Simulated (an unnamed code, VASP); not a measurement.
One calculation of In4P3, two programs

```
CELL_PARAMETERS angstrom
4.15650 0.00000 0.00000
0.00000 4.15650 0.00000
0.00000 0.00000 23.81727
ATOMIC_POSITIONS crystal
In 0.50000 0.50000 0.30954
In 0.00000 0.00000 0.43824
In 0.50000 0.50000 0.56176
In 0.00000 0.00000 0.69046
P 0.50000 0.00000 0.37642
P 0.00000 0.50000 0.50000
P 0.50000 0.00000 0.62358
```

Alike in both runs: functional PBEsol; k mesh 8 × 8 × 1; occupations gaussian, width 0.05 eV; no spin polarisation.

The unnamed code relaxed the structure, and its values are those at the end. VASP's run is a single point on that final structure, the one shown.

|  | VASP | unnamed code |
| --- | --- | --- |
| version | VASP 6.6.1 | unnamed code |
| potentials or method | VASP PAW PBE potentials, release 64 (In_d, P) | scalar-relativistic, plane waves, PAW |
| plane-wave cutoff (eV) | 520 | 420 |
| valence electrons in the cell | 67 | 67 |

|  | VASP | unnamed code | unnamed code less VASP |
| --- | --- | --- | --- |
| gap on the k mesh at the Fermi level (eV) | none | none | - |
| rms of the force components (eV/Å) | 0.009 | 0.006 | -0.0022 |

A gap of «none» marks a metal or a gap that the smearing closes.

Caveats: the PAW data sets were made with another functional, which shifts forces and pressure a little (VASP).
